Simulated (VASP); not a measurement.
# NiMoP (Monipite) (P-62m) in VASP: notebook, part 2 of 2

VASP 6.6.1. The steps go on from the part before.

### Step 3. Relaxation of cell and atoms, PBE

This run uses another cell than the first one, of 12.37 Å³/atom, 1.010 times its volume.

Input file INCAR:

```
  PREC = Accurate
  ENCUT = 600
  EDIFF = 1E-7
  ISMEAR = 1
  SIGMA = 0.1
  LREAL = F
  LASPH = T
  NELM = 80
  ALGO = Normal
  ISIF = 3
  LWAVE = F
  LCHARG = F
  GGA = PE
  IBRION = 2
  NSW = 90
  EDIFFG = -0.005
  KPAR = 4
```

Input file KPOINTS:

```
Automatic mesh
0
Gamma
  9 9 10
```

Input file POSCAR:

```
NiMoP                                   
1.0
    5.8576622340      0.0000000000     -0.0000000000
   -2.9288311170      5.0728843014      0.0000000000
   -0.0000000000     -0.0000000000      3.7469990406
  Ni              Mo              P             
     3     3     3
Direct
     0.2509249283658896    0.0000000000000000    0.0000000000000000
     0.7490750716341105    0.7490750716341105    0.0000000000000000
     0.0000000000000000    0.2509249283658896    0.0000000000000000
     0.5861907102103143    0.0000000000000000    0.5000000000000000
     0.4138092897896857    0.4138092897896857    0.5000000000000000
     0.0000000000000000    0.5861907102103143    0.5000000000000000
     0.3333333332999970    0.6666666667000030    0.0000000000000000
     0.6666666667000030    0.3333333332999970    0.0000000000000000
     0.0000000000000000    0.0000000000000000    0.5000000000000000
```

Potentials or basis: VASP PAW PBE potentials, release 64 (Ni, Mo_sv, P).

Started as:

```bash
$ cat potpaw_PBE.64/Ni/POTCAR potpaw_PBE.64/Mo_sv/POTCAR potpaw_PBE.64/P/POTCAR > POTCAR
$ mpirun -np 4 vasp_std > vasp.out
```

OUTCAR:

```text
PREC = Accurate
   ENCUT = 600
   EDIFF = 1E-7
   ISMEAR = 1
   LREAL = F
   LASPH = T
   NELM = 80
   ISIF = 3
   GGA = PE
   IBRION = 2
   NSW = 90
   EDIFFG = -0.005

 ion  position               nearest neighbor table
   1  0.251  0.000  0.000-   7 2.23   8 2.23   9 2.38   9 2.38   3 2.55   2 2.55   4 2.71   4 2.71
                             5 2.83   6 2.83   5 2.83   6 2.83
   2  0.749  0.749  0.000-   8 2.23   7 2.23   9 2.38   9 2.38   3 2.55   1 2.55   5 2.71   5 2.71
                             4 2.83   4 2.83   6 2.83   6 2.83
   3  0.000  0.251  0.000-   8 2.23   7 2.23   9 2.38   9 2.38   2 2.55   1 2.55   6 2.71   6 2.71
                             4 2.83   4 2.83   5 2.83   5 2.83
   4  0.586  0.000  0.500-   9 2.42   8 2.57   8 2.57   7 2.57   7 2.57   1 2.71   1 2.71   2 2.83
                             3 2.83   2 2.83   3 2.83   6 3.06   5 3.06   5 3.06   6 3.06
   5  0.414  0.414  0.500-   9 2.42   7 2.57   7 2.57   8 2.57   8 2.57   2 2.71   2 2.71   1 2.83
                             1 2.83   3 2.83   3 2.83   4 3.06   4 3.06   6 3.06   6 3.06
   6  0.000  0.586  0.500-   9 2.42   7 2.57   7 2.57   8 2.57   8 2.57   3 2.71   3 2.71   1 2.83
                             1 2.83   2 2.83   2 2.83   4 3.06   4 3.06   5 3.06   5 3.06
   7  0.333  0.667  0.000-   1 2.23   3 2.23   2 2.23   6 2.57   6 2.57   4 2.57   4 2.57   5 2.57
                             5 2.57
   8  0.667  0.333  0.000-   3 2.23   1 2.23   2 2.23   4 2.57   4 2.57   6 2.57   6 2.57   5 2.57
                             5 2.57
   9  0.000  0.000  0.500-   2 2.38   3 2.38   2 2.38   3 2.38   1 2.38   1 2.38   6 2.42   5 2.42
                             4 2.42

  LATTYP: Found a hexagonal cell.
 ALAT       =     5.8576622340
 C/A-ratio  =     0.6396748209

  Lattice vectors:

 A1 = (   5.8576622340,   0.0000000000,   0.0000000000)
 A2 = (  -2.9288311170,   5.0728843014,   0.0000000000)
 A3 = (   0.0000000000,   0.0000000000,   3.7469990406)

Analysis of symmetry for initial positions (statically):
=====================================================================
 Subroutine PRICEL returns:
 Original cell was already a primitive cell.

 Routine SETGRP: Setting up the symmetry group for a
 hexagonal supercell.

 Subroutine GETGRP returns: Found 12 space group operations
 (whereof 12 operations were pure point group operations)
 out of a pool of 24 trial point group operations.
[... 159 lines left out ...]
   LRPA    =     F    only Hartree local field effects (RPA)
 conjugate gradient relaxation of ions
 non-spin polarized calculation
 Methfessel and Paxton  Order N= 1 SIGMA  =   0.10
  energy-cutoff  :      600.00
  volume of cell :      111.34
 maximum number of plane-waves:      3740
 NGX is ok and might be reduce to    48
   NGX = 23   NGY = 23   NGZ = 15

--------------------------------------- Ionic step        1  -------------------------------------------

 number of electron      86.9999995 magnetization

 Free energy of the ion-electron system (eV)
  ---------------------------------------------------
  ext. energy  EPLUGINS =         0.00000000
  ---------------------------------------------------
  free energy    TOTEN  =       -70.51964765 eV

  energy without entropy =      -70.51734705  energy(sigma->0) =      -70.51888078

------------------------ aborting loop because EDIFF is reached ----------------------------------------

  FORCE on cell =-STRESS in cart. coord.  units (eV):
  Direction    XX          YY          ZZ          XY          YZ          ZX
  --------------------------------------------------------------------------------------
  -------------------------------------------------------------------------------------
  Total       -0.0467079     -0.0467079     -0.0515984      0.0000000      0.0000000      0.0000000
  in kB       -0.6721057     -0.6721057     -0.7424782      0.0000000      0.0000000      0.0000000
  external PRESSURE =      -0.6955632 kB  Pullay stress =       0.0000000 kB
[... 288 lines left out ...]
--------------------------------------- Ionic step        8  -------------------------------------------

 number of electron      86.9999994 magnetization

 Free energy of the ion-electron system (eV)
  ---------------------------------------------------
  ext. energy  EPLUGINS =         0.00000000
  ---------------------------------------------------
  free energy    TOTEN  =       -70.51966598 eV

  energy without entropy =      -70.51737436  energy(sigma->0) =      -70.51890211

 E-fermi :  12.5180     XC(G=0): -13.1722

 val. band max:       12.5151274138   @ k =   0.4444   0.1111   0.3000
 cond. band min:      12.5184128980   @ k =   0.2222   0.1111   0.3000
 fundamental gap:      0.0032854842
 Fermi energy:        12.5179769857

 k-point     1 :       0.0000    0.0000    0.0000
  band No.  band energies     occupation
      1     -48.6373      2.00000
      2     -48.5909      2.00000
      3     -48.5909      2.00000
      4     -23.0247      2.00000
      5     -22.8362      2.00000
      6     -22.8180      2.00000
[... 1309 lines left out ...]
     51      15.0309      0.00000
     52      15.0309      0.00000

 [... further k-points ...]
[... 5 lines left out ...]
  --------------------------------------------------------------------------------------
  -------------------------------------------------------------------------------------
  Total        0.0011648      0.0011648      0.0060982      0.0000000     -0.0000000      0.0000000
  in kB        0.0167669      0.0167669      0.0877806      0.0000000     -0.0000000      0.0000000
  external PRESSURE =       0.0404381 kB  Pullay stress =       0.0000000 kB
[... 24 lines left out ...]
  FREE ENERGIE OF THE ION-ELECTRON SYSTEM (eV)
  ---------------------------------------------------
  free  energy   TOTEN  =       -70.5196659800 eV

  energy  without entropy=      -70.5173743571  energy(sigma->0) =      -70.51890211

 reached required accuracy - stopping structural energy minimisation
```

Run time: 4.8 min. Hardware: 4 MPI ranks of Intel Xeon 6975P-C (Granite Rapids), shared host; peak memory 0.54 GiB.

What came out:

```
Free energy                            : -70.5197 eV
Relaxed volume                         : 12.37 Å³/atom
Relaxed cell                           : a = 5.857 Å, b = 5.857 Å, c = 3.746 Å, α = 90.00°, β = 90.00°, γ = 120.00°
Space group after relaxing (to 0.05 Å) : P-62m (No. 189)
Energy gained by relaxing              : 0.0 meV/atom
Ionic steps                            : 8
Pressure after relaxing                : 0.0 GPa
Band gap on the k mesh                 : none (metal or under the smearing width)
```

Final structure:
```
Ni Mo P
1.0
     5.85707    0.00000    0.00000
    -2.92853    5.07237    0.00000
     0.00000    0.00000    3.74648
Ni Mo P
3 3 3
Direct
  0.25093 0.00000 0.00000
  0.74907 0.74907 0.00000
  0.00000 0.25093 0.00000
  0.58609 0.00000 0.50000
  0.41391 0.41391 0.50000
  0.00000 0.58609 0.50000
  0.33333 0.66667 0.00000
  0.66667 0.33333 0.00000
  0.00000 0.00000 0.50000
```

Levels at points of the mesh, in eV from the Fermi level:
| k point | band 40 | band 41 | band 42 | band 43 | band 44 | band 45 | band 46 | band 47 |
| --- | --- | --- | --- | --- | --- | --- | --- | --- |
| (0.00, 0.00, 0.00) | -1.31 | -1.31 | -0.85 | -0.85 | 0.40 | 0.42 | 0.42 | 0.48 |
| (0.00, 0.00, 0.50) | -1.02 | -1.02 | -0.84 | -0.38 | -0.38 | -0.25 | -0.25 | 1.33 |

Spin polarisation is off, so any magnetic state and its effect on volume and gap are missing.
